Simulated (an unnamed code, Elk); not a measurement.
# Bands of TiPd

```yaml
crystal:
  lattice:
    - [3.18000, 0.00000, 0.00000]
    - [0.00000, 3.18000, 0.00000]
    - [0.00000, 0.00000, 3.18000]
  atoms:
    - { symbol: Ti, position: [0.50000, 0.50000, 0.50000] }
    - { symbol: Pd, position: [0.00000, 0.00000, 0.00000] }
```

Atoms are numbered in the order listed.

The cell is COD entry 1523469, as deposited and not checked against the literature; nothing was relaxed.

Spin polarisation is left out, and whether a magnetic state lies lower isn't shown here.

Method: DFT, PBE, all-electron APW+lo, Dirac cores, scalar-relativistic bands (Elk 11.2.3 with local patches).

Sampling and basis: a Γ-centred 9×9×9 k mesh, Fermi–Dirac smearing of 0.0544 eV, R·Kmax = 8 on the mean sphere radius, lmax = 10, no spin polarisation; the unnamed code's LAPW agrees with Elk's plain run of this crystal in finding no gap (where the two part, Elk's levels and gaps are left out).

Points in fractions of the reciprocal vectors of this cell: Γ (0, 0, 0), X (0, 0.5, 0), M (0.5, 0.5, 0), R (0.5, 0.5, 0.5). The path runs Γ–X–M–Γ–R–X–R–M. Energies are in eV from the Fermi level; (×n) counts levels within 4 meV of each other, which need not be degenerate by symmetry.

**Question.** Metal or insulator at this level of theory?

**Answer.** No gap opens: metallic or semimetallic.

**Question.** Tabulate bands 12 to 19, counted from the lowest band of the run, along the path.

**Answer.** 
```
k (1/Å)  point  band 12  band 13  band 14  band 15  band 16  band 17  band 18  band 19
   0.00      Γ    -3.05    -3.05    -3.05     0.40     0.40     2.07     2.07     2.07
   0.16           -3.07    -3.07    -3.03     0.33     0.43     1.91     1.91     2.04
   0.33           -3.13    -3.13    -2.96     0.13     0.49     1.51     1.51     1.93
   0.49           -3.21    -3.21    -2.87    -0.17     0.49     1.06     1.06     1.79
   0.66           -3.28    -3.28    -2.77    -0.50     0.27     0.68     0.68     1.64
   0.82           -3.34    -3.34    -2.69    -0.77    -0.27     0.42     0.42     1.53
   0.99      X    -3.35    -3.35    -2.66    -0.87    -0.61     0.34     0.34     1.50
   1.15           -3.40    -2.92    -2.80    -0.73    -0.70     0.46     0.50     1.53
   1.32           -3.52    -3.10    -2.32    -0.86    -0.36     0.71     0.89     1.65
   1.48           -3.50    -3.44    -1.61    -0.97     0.09     0.89     1.34     1.81
   1.65           -3.72    -2.83    -1.01    -0.80     0.51     0.89     1.74     1.96
   1.81           -3.91    -2.22    -0.91    -0.01     0.64     0.78     2.01     2.07
   1.98      M    -3.97    -1.98    -0.77     0.42     0.42     0.83     2.11     2.11
   2.14           -3.90    -2.20    -1.02     0.21     0.47     0.80     1.98     2.11
   2.30           -3.70    -2.72    -1.76     0.00     0.52     0.64     1.66     2.09
   2.47           -3.42    -3.31    -2.65    -0.03     0.42     0.52     1.27     2.07
   2.63           -3.57    -3.22    -3.13     0.10     0.33     0.49     0.98     2.06
   2.80           -3.40    -3.31    -2.95     0.14     0.45     0.64     0.96     2.06
   2.96           -3.24    -3.20    -2.92     0.21     0.43     1.18     1.24     2.06
   3.13           -3.12    -3.10    -2.99     0.31     0.41     1.68     1.71     2.07
   3.29           -3.06    -3.06    -3.04     0.39     0.41     2.02     2.03     2.07
   3.37      Γ    -3.05    -3.05    -3.05     0.40     0.40     2.07     2.07     2.07
   3.45           -3.06    -3.06    -3.04     0.40     0.40     2.01     2.06     2.06
   3.62           -3.12    -3.12    -2.98     0.37     0.37     1.58     1.94     1.94
   3.78           -3.24    -3.24    -2.94     0.33     0.33     1.03     1.74     1.74
   3.94           -3.41    -3.41    -3.04     0.35     0.35     0.77     1.47     1.47
   4.11           -3.61    -3.61    -3.32     0.39     0.39     1.00     1.22     1.22
   4.27           -3.69    -3.69    -3.49     0.32     0.32     1.16     1.16     1.66
   4.43           -3.38    -3.38    -3.14     0.01     0.01     1.37     1.37     2.61
   4.60           -3.02    -3.02    -2.54    -0.42    -0.42     1.69     1.69     3.77
   4.76           -2.65    -2.65    -2.07    -0.88    -0.88     2.00     2.00     5.08
   4.92           -2.26    -2.26    -1.79    -1.35    -1.35     2.20     2.20     6.46
   5.08      R    -1.94    -1.94    -1.71    -1.71    -1.71     2.27     2.27     6.76
   5.25           -2.37    -2.19    -1.63    -1.56    -1.27     2.17     2.24     6.58
   5.41           -2.85    -2.63    -1.46    -1.39    -0.77     1.87     2.13     5.59
   5.58           -3.28    -3.13    -1.32    -1.25    -0.34     1.45     1.99     4.51
   5.74           -3.62    -3.60    -1.36    -1.13    -0.02     0.94     1.87     3.49
   5.91           -3.89    -3.60    -1.64    -1.00     0.18     0.40     1.79     2.53
   6.07           -3.74    -3.27    -2.10    -0.88    -0.12     0.29     1.66     1.70
   6.23           -3.52    -2.94    -2.63    -0.76    -0.57     0.33     0.91     1.58
   6.40           -3.38    -3.17    -2.70    -0.84    -0.63     0.34     0.41     1.50
   6.48      X    -3.35    -3.35    -2.66    -0.87    -0.61     0.34     0.34     1.50
   7.88      R    -1.94    -1.94    -1.71    -1.71    -1.71     2.27     2.27     6.76
   8.03           -2.46    -1.94    -1.64    -1.64    -1.33     2.16     2.27     6.76
   8.18           -3.15    -1.94    -1.43    -1.43    -1.03     1.86     2.26     5.95
   8.33           -3.82    -1.96    -1.10    -1.10    -0.86     1.51     2.25     4.83
   8.49           -4.12    -1.97    -0.79    -0.65    -0.65     1.19     2.23     3.80
   8.64           -4.03    -1.98    -0.77    -0.13    -0.13     0.96     2.22     2.88
   8.79           -3.98    -1.98    -0.77     0.34     0.34     0.84     2.22     2.22
   8.87      M    -3.97    -1.98    -0.77     0.42     0.42     0.83     2.11     2.11
```

Wall time of the runs with 2 atoms in the input: unnamed code, 35 s on one thread of Arm Neoverse V2. The times give a sense of scale. The hosts were shared, so the times are rough. The unnamed code was a development build.
